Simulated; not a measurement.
# EuTe: what the smearing changes

The task here is to estimate one member of a computed series from the others.

Program: an electronic-structure code. Level of theory: DFT, PBE, all-electron LAPW, scalar-relativistic. These are calculated values, not measurements.

## The system as given

Symmetry: Fm-3m, No. 225, cubic system. Conventional cell: a = 6.584 Å, b = 6.584 Å, c = 6.584 Å, α = 90.00°, β = 90.00°, γ = 90.00°. Eu (site symmetry m-3m) is surrounded by 6 Te at 3.29 Å. Te (site symmetry m-3m) has 6 Eu at 3.29 Å as nearest neighbours.

Coordinates:

```cif
data_structure
_symmetry_space_group_name_H-M 'P 1'
_symmetry_Int_Tables_number 1
_cell_length_a 4.6556
_cell_length_b 4.6556
_cell_length_c 4.6556
_cell_angle_alpha 60.000
_cell_angle_beta 60.000
_cell_angle_gamma 60.000
_cell_volume 71.35
loop_
_atom_site_label
_atom_site_type_symbol
_atom_site_fract_x
_atom_site_fract_y
_atom_site_fract_z
_atom_site_occupancy
Eu1 Eu 0.00000 0.00000 0.00000 1
Te1 Te 0.50000 0.50000 0.50000 1
```

The cell comes from a crystallographic database entry that wasn't checked; take it as a given geometry, which may be far from equilibrium.

Atoms are numbered in the order of the input: Eu1, Te2.

Set-up of the first run:

File input.yaml:

```yaml
crystal:
  lattice:
    - [0.0, 3.292, 3.292]
    - [3.292, 0.0, 3.292]
    - [3.292, 3.292, 0.0]
  atoms:
    - { symbol: Eu, position: [0.0, 0.0, 0.0], spin: 7.0 }
    - { symbol: Te, position: [0.5, 0.5, 0.5] }
magnetization:
  spin_polarized: true
kpoints:
  mp_grid: { grid: [10, 10, 10] }
scf:
  occupations: { method: fermi_dirac, width: 0.01 }
hamiltonian:
  xc: pbe
  pseudopotentials: { kind: all_electron, lapw: { basis_error: 0.001 } }
output:
  forces: true
  stress: true
  eigenvalues: true
```

Steps of the session up to this table: With Fermi–Dirac smearing of 0.01 eV; With Fermi–Dirac smearing of 0.28 eV; With Fermi–Dirac smearing of 0.15 eV; With Gaussian smearing of 0.05 eV; With tetrahedron filling.

One of the session's tables, all rows but one given; the rest of the session is left out.

```
                       smearing  energy from the first row (meV/atom)  moment Eu1 (μB)
Fermi–Dirac smearing of 0.01 eV                                  0.00             6.94
Fermi–Dirac smearing of 0.28 eV                                  3.67             6.85
Fermi–Dirac smearing of 0.15 eV                                     ?                ?
   Gaussian smearing of 0.05 eV                                 -0.01             6.94
            tetrahedron filling                                  0.03             6.94
```

Estimate the missing values for Fermi–Dirac smearing of 0.15 eV.

**Answer.** energy from the first row (meV/atom): 2.38; moment Eu1 (μB): 6.91. In the column «energy from the first row (meV/atom)» it lies between tetrahedron filling (0.03) and Fermi–Dirac smearing of 0.28 eV (3.67).

Energies are those extrapolated to zero smearing.

Caveats from the session: No U acts on the open f shell, so these are results of the method and may differ from the real material's. Warnings in the runs' records: stability check not made, band table not solved further, tetrahedron derivatives may miss energy slope.

Time and hardware: 5 timed runs behind this (inputs of 2 atoms) took 62 to 66 s of wall time each (median 65 s), on one thread (processor not recorded). The program was a development build.
